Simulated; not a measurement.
Input and command of a plane-wave DFT calculation:

```yaml
crystal:
  lattice:
    - [9.2964173513, 0.0, 0.0]
    - [0.0, 6.5735597498, 0.0]
    - [0.0, 0.0, 24.4611086756]
  atoms:
    - { symbol: Sn, position: [0.25, 0.0, 0.3270497713] }
    - { symbol: Sn, position: [0.75, 0.0, 0.3270497713] }
    - { symbol: Sn, position: [0.5, 0.25, 0.3270497713] }
    - { symbol: Sn, position: [0.0, 0.25, 0.3270497713] }
    - { symbol: Sn, position: [0.5, 0.4987619174, 0.4227970257] }
    - { symbol: Sn, position: [0.0, 0.4987619174, 0.4227970257] }
    - { symbol: Sn, position: [0.75, 0.7512380826, 0.4227970257] }
    - { symbol: Sn, position: [0.25, 0.7512380826, 0.4227970257] }
    - { symbol: Sn, position: [0.75, 0.0032305244, 0.517942384] }
    - { symbol: Sn, position: [0.25, 0.0032305244, 0.517942384] }
    - { symbol: Sn, position: [0.0, 0.2467694756, 0.517942384] }
    - { symbol: Sn, position: [0.5, 0.2467694756, 0.517942384] }
    - { symbol: Si, position: [0.6224770618, 0.3209486102, 0.6473886835] }
    - { symbol: F, position: [0.75, 0.2467694756, 0.6103339444] }
    - { symbol: F, position: [0.6749296308, 0.5012932789, 0.6844475108] }
    - { symbol: F, position: [0.5700244927, 0.1406039414, 0.6844475108] }
    - { symbol: F, position: [0.4949454648, 0.3951367709, 0.6103339444] }
basis:
  ecutwfc: 420
kpoints:
  mp_grid: { grid: [2, 3, 1] }
hamiltonian:
  xc: pbe
  dispersion: d3bj
scf:
  occupations: { method: gaussian, width: 0.1 }
output:
  forces: true
  eigenvalues: true
  write_density: true
  write_potential: true
  elf: true
  volumetric_format: npy
relax:
  adjacent_minimum: "off"
  f_tol: 0.04
  max_steps: 100
  constraints: [{ sites: [0, 1, 2, 3] }]
efield:
  axis: 3
  dipole_correction: true
  ramp_width: 0.04
```

```bash
dft run input.yaml --threads 4 --pin off --max-ram 10240MiB --backend cpu --events-out ev --progress --plain --runs-dir out
```

Processor: Intel(R) Xeon(R) 6975P-C (Granite Rapids), 4 threads, on a host shared with other jobs.

Question: Estimate time, memory and problem size.

Answer: About 18 min on 4 threads of Intel(R) Xeon(R) 6975P-C (Granite Rapids), on a shared host, peak memory 3 GiB. It solves 120 bands at 4 k points (the mesh reduced by symmetry) with about 29119 plane waves, in 371 SCF iterations over 57 ionic steps.
